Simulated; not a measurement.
# LiMg (Pm-3m): settings compared

Aim: see how the results for LiMg move with the level of theory and the settings. Levels: LDA, PBEsol, r2SCAN. Tasks: band structure.

Program: an electronic-structure code. These are calculated values, not measurements. Logs are shortened: lines on timing, memory, paths and dates and some standing lists are left out, and cuts for length are marked.

### Step 1. The structure

It takes space group Pm-3m (No. 221, cubic). Conventional cell: a = 3.415 Å, b = 3.415 Å, c = 3.415 Å, α = 90.00°, β = 90.00°, γ = 90.00°. Around Mg (site symmetry m-3m) lie 8 Li at 2.96 Å. Around Li (site symmetry m-3m) lie 8 Mg at 2.96 Å.

The cell comes from a database or a generator and needn't be the stable form of this composition.

### Step 2. Band structure, LDA

The input, input.yaml:

```yaml
crystal:
  lattice:
    - [3.415326, 0.0, 0.0]
    - [0.0, 3.415326, 0.0]
    - [0.0, 0.0, 3.415326]
  atoms:
    - { symbol: Mg, position: [0.5, 0.5, 0.5] }
    - { symbol: Li, position: [0.0, 0.0, 0.0] }
hamiltonian:
  xc: lda
  pseudopotentials: { kind: paw }
kpoints:
  mp_grid: { grid: [5, 5, 5] }
  band_path:
    path:
      - [[0.0, 0.0, 0.0], [0.0, 0.5, 0.0], [0.5, 0.5, 0.0], [0.0, 0.0, 0.0], [0.5, 0.5, 0.5], [0.0, 0.5, 0.0]]
      - [[0.5, 0.5, 0.0], [0.5, 0.5, 0.5]]
    npoints: 14
scf:
  occupations: { method: fermi_dirac, width: 0.05 }
  n_extra_bands: 6
output:
  forces: true
  stress: true
  eigenvalues: true
  fatbands: true
  write_density: true
  write_potential: true
  elf: true
  volumetric_format: npy
```

Potentials or basis: built-in PAW.

Command:

```console
$ dft run input.yaml --threads 2 --pin off --max-ram 5632MiB --backend cpu --events-out ev --progress --plain --runs-dir out
```

Log:

```text
Warning: RAYON_NUM_THREADS=2 ignored (pool sized by the plan → 2); use --threads N
scf.n_extra_bands = 6 over 7 filled bands (N_el = 13.0): the run solves 13 bands
Engine: dft, aarch64-unknown-linux-gnu
Pseudopotentials: kind: paw
Pseudopotential: Mg, paw, valence charge 10, recommended cutoff 420 eV (normal), Mg.paw
Pseudopotential: Li, paw, valence charge 3, recommended cutoff 420 eV (normal), Li.paw
Functional definition: SPW92
  exchange = slater_x
  correlation = pw_c
Crystal: 2 atoms, lattice volume = 39.838 Å³
Basis set: ecut = 420 eV, 751 PW (Γ)
Bands: 13, of which v1, the nominal top of the filled ones, is band 7 counted from 1 (6 counted from 0)
Symmetry: 48 space group operations
Space group: Pm-3m (ITA 221), of the structure as read, at distance tolerance 3.4e-5 Å
k-points: 10 of 125
Non-local potential: Mg, projectors of the file, l = 0: 3, l = 1: 2, l = 2: 1
Non-local potential: Li, projectors of the file, l = 0: 3, l = 1: 2, l = 2: 1
PAW form: soft (Blöchl's): semilocal exchange-correlation on the pseudo side does not see the compensation charge
PAW frozen core: Mg, regenerated for the run's functional, and the local potential with it (the file was generated under x = pbe(κ = 0.804, μ = 0.2195149727645171), c = pbe(β = 0.06672455060314922))
PAW one-centre angular grid: Mg, 110 points (default); XC on 64 Gauss nodes
PAW one-centre angular grid: Li, 110 points (default); XC on 64 Gauss nodes
Initial density: superposition of atomic densities (neutral atoms: chi_scale 0, normalization atom), corrected by the library's trained network
Initial wavefunctions: pseudopotential atomic-orbital guess
Functional: x = slater, c = lda
SCF iter   1: F=—  HF=-2103.406498 eV  |F-HF|=—  |Δ(HF+E_count)|=         —  Δρ=5.66e-3  dr2=4.99e-3  ethr=1.77e-3  ⟨swp⟩=5.6  Hψ=791  notcnv=0  defer=2
preconditioner: auto → none  [insulator: Δε(μ)=0.376 eV  Ē_g=9.148 eV  σ=0.050 eV  W_gap=0.65  n_scr=6 (ndim 8)  ℏωp=10.2 eV  f_vac=0.000  D(μ)=0.82/eV (n_scr^D=6)  ε∞_Penn≈2.2]
SCF iter   2: F=—  HF=-2103.398466 eV  |F-HF|=—  |Δ(HF+E_count)|=   8.03e-3  Δρ=1.77e-3  dr2=5.79e-4  ethr=3.84e-5  ⟨swp⟩=2.0  Hψ=320  notcnv=0  defer=13
SCF iter   3: F=—  HF=-2103.397529 eV  |F-HF|=—  |Δ(HF+E_count)|=   9.36e-4  Δρ=1.42e-4  dr2=6.92e-6  ethr=4.45e-6  ⟨swp⟩=2.0  Hψ=199  notcnv=0  defer=13
SCF iter   4: F=—  HF=-2103.397530 eV  |F-HF|=—  |Δ(HF+E_count)|=   6.55e-7  Δρ=3.20e-5  dr2=4.48e-7  ethr=5.33e-8  ⟨swp⟩=2.0  Hψ=125  notcnv=0  defer=13
iter 5 did not close the SCF: its close was put off for the readings that it lacked (scf_convergence_deferred on its scf_iter line)
SCF iter   5: F=-2103.397530 eV  HF=-2103.397530 eV  |F-HF|=1.26e-10  |Δ(HF+E_count)|=   7.90e-8  Δρ=9.36e-7  dr2=1.98e-10  ethr=3.44e-9  ⟨swp⟩=1.0  Hψ=115  notcnv=0  defer=13
SCF iter   6: F=-2103.397530 eV  HF=-2103.397530 eV  |F-HF|=1.36e-12  |Δ(HF+E_count)|=  3.78e-10  Δρ=9.52e-8  dr2=1.93e-12  ethr=1.53e-12  ⟨swp⟩=7.9  Hψ=690  notcnv=0
SCF 1 converged in 6 iterations: F = -2103.397530 eV  dr2 = 1.93e-12
NSCF: frozen V_eff on 86 k-points
SCF converged after 6 iterations
Free energy (F): -2103.397530 eV
Harris-Foulkes:  -2103.397530 eV  (|F-HF|=1.36e-12)
Internal energy: -2103.390786 eV  (E = F + TS)
E sigma→0 (E₀):  -2103.394158 eV
Entropy (-TS):   -0.006744 eV (-3.372 meV/atom)
Fermi energy:    3.445143 eV
--- Per-component energies (eV) ---
  E_band       = -455.551833
  E_kinetic    = 96.736106
  E_local      = -1838.981467  (includes V_loc(G=0)·N_el)
  E_nonlocal   = 63.688246
  E_hartree    = 656.632088
  E_xc         = -38.269023
  E_vxc        = -49.780866  (∫ρ·V_xc dr)
  E_paw        = -289.953837  (= ΣΔE_a)
  E_vpaw       = -40.478065  (= ΣTr[D̂ρ^β])
  E_aug_tail   = 0.000018  (compensation charges beyond the density's cutoff)
  E_ewald      = -753.393395
  E_core_change = 0.150479  (= ΣΔE_core)
  E_smearing   = -0.006744  (= −TS)
  E_closure    = 0.000000  (closes the sum)
  Σ components = -2103.397530   (vs F -2103.397530, Δ=0.00e0)
--- Forces (eV/Å), atoms counted from 1 ---
  atom   1  Mg     0.00000000     0.00000000    -0.00000000
  atom   2  Li    -0.00000000     0.00000000    -0.00000000
  max |Σ_I F_I| component: 1.66e-29 eV/Å
--- Stress (GPa, compression-positive) ---
       -1.219038       0.000000      -0.000000
       -0.000000      -1.219038       0.000000
        0.000000       0.000000      -1.219038
  P = ⅓ Tr σ = -1.2190 GPa (-12.190 kbar)
--- Band table (eV; the first three rows and the last of 10) ---
  k-point 0: bands = ["-71.5312", "-41.5598", "-38.9537", "-38.9537", "-38.9537", "-1.9376", "8.6698", "8.6698", "8.6698", "9.6022", "9.6022", "15.1313", "19.3554"]
  k-point 1: bands = ["-71.5311", "-41.5591", "-38.9562", "-38.9534", "-38.9534", "-1.4925", "5.3543", "9.1266", "9.1266", "10.0896", "12.8610", "15.7641", "16.1616"]
  k-point 2: bands = ["-71.5309", "-41.5581", "-38.9604", "-38.9531", "-38.9531", "-0.2449", "2.4154", "10.4432", "10.4432", "11.4403", "13.0575", "13.0575", "14.1870"]
  k-point 9: bands = ["-71.5303", "-41.5543", "-38.9594", "-38.9594", "-38.9594", "3.4139", "5.2378", "5.2378", "7.2078", "7.6856", "7.6856", "10.1812", "12.1395"]
```

Wall time 1.1 s (2 threads of Arm Neoverse V1, shared host); peak memory 0.27 GiB.

Results:

| Quantity | Value |
| --- | --- |
| Free energy | -2103.3975 eV |
| Pressure | -1.2 GPa |
| Band gap on the k mesh | none (metal or under the smearing width) |

Levels at the corners of the path, in eV from the Fermi level:
```
point  band 4  band 5  band 6  band 7  band 8  band 9
    Γ  -42.40  -42.40   -5.38    5.22    5.22    5.22
    X  -42.40  -42.40   -3.18   -1.76    7.60    7.60
    M  -42.41  -42.40   -0.38   -0.38    0.44    2.41
    Γ  -42.40  -42.40   -5.38    5.22    5.22    5.22
    R  -42.41  -42.41    2.50    2.50    2.50    2.81
    X  -42.40  -42.40   -3.18   -1.76    7.60    7.60
    M  -42.41  -42.40   -0.38   -0.38    0.44    2.41
    R  -42.41  -42.41    2.50    2.50    2.50    2.81
```

Caveat: the k mesh is coarse (spacing up to 0.37 Å⁻¹), so the values aren't converged; the PAW data sets come from PBE, with cores solved anew for the run's functional, which leaves a small shift of forces and pressure.

### Step 3. Band structure, PBEsol

input.yaml: that of step 2 with these lines changed.

```diff
@@ -9,3 +9,3 @@
 hamiltonian:
-  xc: lda
+  xc: pbesol
   pseudopotentials: { kind: paw }
@@ -25,6 +25,2 @@
   eigenvalues: true
-  fatbands: true
-  write_density: true
-  write_potential: true
-  elf: true
-  volumetric_format: npy
+  fatbands: false
```

Potentials or basis: built-in PAW.

Command:

```console
$ dft run input.yaml --threads 2 --pin off --max-ram 5632MiB --backend cpu --events-out ev --progress --plain --runs-dir out
```

Run time: 0.9 s. Hardware: 2 threads of Arm Neoverse V1, shared host; peak memory 0.27 GiB.

It converged, with:

```yaml
Free_energy: -2115.1836 eV
Pressure: 0.1 GPa
Band_gap_on_the_k_mesh: none (metal or under the smearing width)
```

Levels at the corners of the path, in eV from the Fermi level:
| point | band 4 | band 5 | band 6 | band 7 | band 8 | band 9 |
| --- | --- | --- | --- | --- | --- | --- |
| Γ | -42.24 | -42.24 | -5.40 | 5.29 | 5.29 | 5.29 |
| X | -42.24 | -42.24 | -3.16 | -1.81 | 7.69 | 7.69 |
| M | -42.25 | -42.24 | -0.39 | -0.39 | 0.51 | 2.35 |
| Γ | -42.24 | -42.24 | -5.40 | 5.29 | 5.29 | 5.29 |
| R | -42.25 | -42.25 | 2.50 | 2.50 | 2.50 | 2.81 |
| X | -42.24 | -42.24 | -3.16 | -1.81 | 7.69 | 7.69 |
| M | -42.25 | -42.24 | -0.39 | -0.39 | 0.51 | 2.35 |
| R | -42.25 | -42.25 | 2.50 | 2.50 | 2.50 | 2.81 |

Caveat: the k mesh is coarse (spacing up to 0.37 Å⁻¹), so the values aren't converged; the PAW data sets come from PBE, with cores solved anew for the run's functional, which leaves a small shift of forces and pressure.

### Step 4. Band structure, r2SCAN

input.yaml: that of step 3 with these lines changed.

```diff
@@ -9,3 +9,3 @@
 hamiltonian:
-  xc: pbesol
+  xc: r2scan
   pseudopotentials: { kind: paw }
```

Potentials or basis: built-in PAW.

Command:

```console
$ dft run input.yaml --threads 2 --pin off --max-ram 5632MiB --backend cpu --events-out ev --progress --plain --runs-dir out
```

Log:

```text
Warning: RAYON_NUM_THREADS=2 ignored (pool sized by the plan → 2); use --threads N
scf.n_extra_bands = 6 over 7 filled bands (N_el = 13.0): the run solves 13 bands
[... 2 set-up lines as earlier in the session ...]
Pseudopotential: Mg, paw, valence charge 10, recommended cutoff 500 eV (meta_gga), Mg.paw
Pseudopotential: Li, paw, valence charge 3, recommended cutoff 500 eV (meta_gga), Li.paw
Functional definition: r2SCAN
  parameter k0 = 0.174
  parameter k1 = 0.065
  parameter a1 = 4.9479
  exchange = r2scan_x(k0 = k0, k1 = k1, a1 = a1)
  correlation = r2scan_c
Crystal: 2 atoms, lattice volume = 39.838 Å³
Basis set: ecut = 500 eV, 1021 PW (Γ), exchange–correlation on 100×100×100 points (64 copies of the dense FFT grid, shifted against one another)
Bands: 13, of which v1, the nominal top of the filled ones, is band 7 counted from 1 (6 counted from 0)
[... 2 set-up lines as earlier in the session ...]
k-points: 10 of 125
[... 3 set-up lines as earlier in the session ...]
PAW frozen core: Mg, regenerated for the run's functional (the file was generated under x = pbe(κ = 0.804, μ = 0.2195149727645171), c = pbe(β = 0.06672455060314922))
PAW one-centre angular grid: Mg, 302 points (default); XC on 224 Gauss nodes
PAW one-centre angular grid: Li, 302 points (default); XC on 327 of its mesh's 2665 points in the sphere
[... 2 set-up lines as earlier in the session ...]
Functional: x = r2scan, c = r2scan; τ floored in thin density (d = 2e-4 eV/Å³)
SCF iter   1: F=—  HF=-2131.649700 eV  |F-HF|=—  |Δ(HF+E_count)|=         —  Δρ=5.99e-3  dr2=4.53e-3  dr2_τ=9.68e-4  ethr=1.77e-3  ⟨swp⟩=6.0  Hψ=773  notcnv=0  defer=1
preconditioner: auto → none  [insulator: Δε(μ)=0.365 eV  Ē_g=9.914 eV  σ=0.050 eV  W_gap=0.60  n_scr=6 (ndim 8)  ℏωp=10.2 eV  f_vac=0.000  D(μ)=0.73/eV (n_scr^D=0)  ε∞_Penn≈2.1]
SCF iter   2: F=—  HF=-2131.656240 eV  |F-HF|=—  |Δ(HF+E_count)|=   6.54e-3  Δρ=1.98e-3  dr2=8.08e-4  dr2_τ=2.98e-5  ethr=3.49e-5  ⟨swp⟩=2.0  Hψ=324  notcnv=0  defer=16
SCF iter   3: F=—  HF=-2131.656555 eV  |F-HF|=—  |Δ(HF+E_count)|=   3.15e-4  Δρ=3.82e-4  dr2=4.12e-5  dr2_τ=1.19e-6  ethr=6.21e-6  ⟨swp⟩=2.0  Hψ=200  notcnv=0  defer=16
SCF iter   4: F=—  HF=-2131.656588 eV  |F-HF|=—  |Δ(HF+E_count)|=   3.35e-5  Δρ=3.47e-5  dr2=3.76e-7  dr2_τ=1.34e-8  ethr=3.17e-7  ⟨swp⟩=2.0  Hψ=148  notcnv=0  defer=16
iter 5 did not close the SCF: its close was put off for the readings that it lacked (scf_convergence_deferred on its scf_iter line)
SCF iter   5: F=-2131.656589 eV  HF=-2131.656589 eV  |F-HF|=2.27e-9  |Δ(HF+E_count)|=   6.28e-7  Δρ=3.00e-6  dr2=2.37e-9  dr2_τ=4.31e-10  ethr=2.89e-9  ⟨swp⟩=2.4  Hψ=178  notcnv=0  defer=16
SCF iter   6: F=-2131.656589 eV  HF=-2131.656589 eV  |F-HF|=1.36e-12  |Δ(HF+E_count)|=   2.81e-9  Δρ=4.07e-7  dr2=5.26e-11  dr2_τ=1.05e-11  ethr=1.82e-11  ⟨swp⟩=6.0  Hψ=563  notcnv=0
SCF 1 converged in 6 iterations: F = -2131.656589 eV  dr2 = 5.26e-11
NSCF: frozen V_eff on 86 k-points
SCF converged after 6 iterations
Free energy (F): -2131.656589 eV
Harris-Foulkes:  -2131.656589 eV  (|F-HF|=1.36e-12)
Internal energy: -2131.650874 eV  (E = F + TS)
E sigma→0 (E₀):  -2131.653732 eV
Entropy (-TS):   -0.005714 eV (-2.857 meV/atom)
Fermi energy:    3.597582 eV
--- Per-component energies (eV) ---
  E_band       = -474.064289
  E_kinetic    = 95.922563
  E_local      = -1840.632389  (includes V_loc(G=0)·N_el)
  E_nonlocal   = 62.735795
  E_hartree    = 658.161430
  E_xc         = -36.240623
  E_vxc        = -52.346404  (∫ρ·V_xc dr)
  E_paw        = -318.177938  (= ΣΔE_a)
  E_vpaw       = -59.400324  (= ΣTr[D̂ρ^β])
  E_aug_tail   = -0.000109  (compensation charges beyond the density's cutoff)
  E_vtau       = 3.333723  (kinetic-family band-sum trace: ∫τ·v_τ [+ j·A + Jᵃ·Aᵃ] dr)
  E_ewald      = -753.393395
  E_core_change = -0.026208  (= ΣΔE_core)
  E_smearing   = -0.005714  (= −TS)
  E_closure    = 0.000000  (closes the sum)
  Σ components = -2131.656589   (vs F -2131.656589, Δ=0.00e0)
--- Forces (eV/Å), atoms counted from 1 ---
  atom   1  Mg     0.00000000    -0.00000000     0.00000000
  atom   2  Li    -0.00000000     0.00000000    -0.00000000
  max |Σ_I F_I| component: 4.41e-29 eV/Å
--- Stress (GPa, compression-positive) ---
        0.479084       0.000000       0.000000
        0.000000       0.479084       0.000000
        0.000000       0.000000       0.479084
  P = ⅓ Tr σ = 0.4791 GPa (4.791 kbar)
--- Band table (eV; the first three rows and the last of 10) ---
  k-point 0: bands = ["-75.0395", "-43.7782", "-40.1325", "-40.1325", "-40.1325", "-2.1939", "9.3689", "9.3689", "9.3689", "10.0057", "10.0057", "16.7532", "21.3333"]
  k-point 1: bands = ["-75.0394", "-43.7775", "-40.1353", "-40.1322", "-40.1322", "-1.7081", "5.6368", "9.8621", "9.8621", "10.5343", "13.7416", "17.4282", "17.4452"]
  k-point 2: bands = ["-75.0392", "-43.7764", "-40.1398", "-40.1319", "-40.1319", "-0.3242", "2.4248", "11.2925", "11.2925", "12.0141", "14.0607", "14.0607", "15.3717"]
  k-point 9: bands = ["-75.0386", "-43.7728", "-40.1386", "-40.1385", "-40.1385", "3.5777", "5.4987", "5.4987", "7.8454", "8.1318", "8.1318", "11.1666", "13.1488"]
```

bands.tsv:

```text
# k_distance	band_0	band_1	band_2	band_3	band_4	band_5	band_6	band_7	band_8	band_9	band_10	band_11	band_12
# fermi_ev = 3.597582
# lock_threshold_ev = 1e-6
# [0, 0, 0] at k_distance = 0.000000
[... 94 lines left out ...]
6.691702	-78.636132	-47.370195	-43.736886	-43.736886	-43.735236	1.217715	1.217715	2.240280	2.631171	4.970495	4.970495	6.844842	9.264498
6.757406	-78.636105	-47.370043	-43.736824	-43.736824	-43.735868	1.566042	1.566042	2.500124	2.649219	4.387811	4.387811	6.380756	9.122108
6.823109	-78.636084	-47.369928	-43.736777	-43.736777	-43.736343	1.945841	1.945841	2.663015	2.736361	3.840555	3.840555	5.998268	9.018178
6.888813	-78.636072	-47.369857	-43.736748	-43.736748	-43.736638	2.351421	2.351421	2.671676	2.911290	3.334478	3.334478	5.735449	8.954942
6.954517	-78.636098	-47.369837	-43.736750	-43.736750	-43.736750	2.674620	2.674620	2.674620	2.977739	2.977739	2.977739	5.639550	8.933540
```

Run time: 2.1 s. Hardware: 2 threads of Arm Neoverse V1, shared host; peak memory 0.32 GiB.

Results:

| Item | Value |
| --- | --- |
| Free energy | -2131.6566 eV |
| Pressure | 0.5 GPa |
| Band gap on the k mesh | none (metal or under the smearing width) |

Levels at the corners of the path, in eV from the Fermi level:
| point | band 3 | band 4 | band 5 | band 6 | band 7 | band 8 | band 9 | band 10 |
| --- | --- | --- | --- | --- | --- | --- | --- | --- |
| Γ | -43.73 | -43.73 | -43.73 | -5.79 | 5.77 | 5.77 | 5.77 | 6.41 |
| X | -43.74 | -43.73 | -43.73 | -3.30 | -2.02 | 8.37 | 8.37 | 9.01 |
| M | -43.74 | -43.74 | -43.73 | -0.45 | -0.45 | 0.72 | 2.46 | 11.24 |
| Γ | -43.73 | -43.73 | -43.73 | -5.79 | 5.77 | 5.77 | 5.77 | 6.41 |
| R | -43.74 | -43.74 | -43.74 | 2.67 | 2.67 | 2.67 | 2.98 | 2.98 |
| X | -43.74 | -43.73 | -43.73 | -3.30 | -2.02 | 8.37 | 8.37 | 9.01 |
| M | -43.74 | -43.74 | -43.73 | -0.45 | -0.45 | 0.72 | 2.46 | 11.24 |
| R | -43.74 | -43.74 | -43.74 | 2.67 | 2.67 | 2.67 | 2.98 | 2.98 |

Caveat: the k mesh is coarse (spacing up to 0.37 Å⁻¹), so the values aren't converged; the PAW data sets come from PBE, with cores solved anew for the run's functional, which leaves a small shift of forces and pressure.

### Step 5. Overview

| level | cutoff (eV) | gap on the mesh (eV) | pressure (GPa) |
| --- | --- | --- | --- |
| LDA | 420 | none | -1.2 |
| PBEsol | 420 | none | 0.1 |
| r2SCAN | 500 | none | 0.5 |

Alike in all rows: task band structure; potentials or basis built-in PAW; no spin polarisation; cell as given; k mesh 5 × 5 × 5; smearing fermi-dirac 0.05 eV; the mesh is coarse, so values aren't converged.

Caveats: all runs use coarse meshes; the PAW data sets come from PBE, with cores solved anew for the run's functional, which leaves a small shift of forces and pressure.

Total energies depend on the potentials used, so only differences within one code and one set of settings carry meaning.
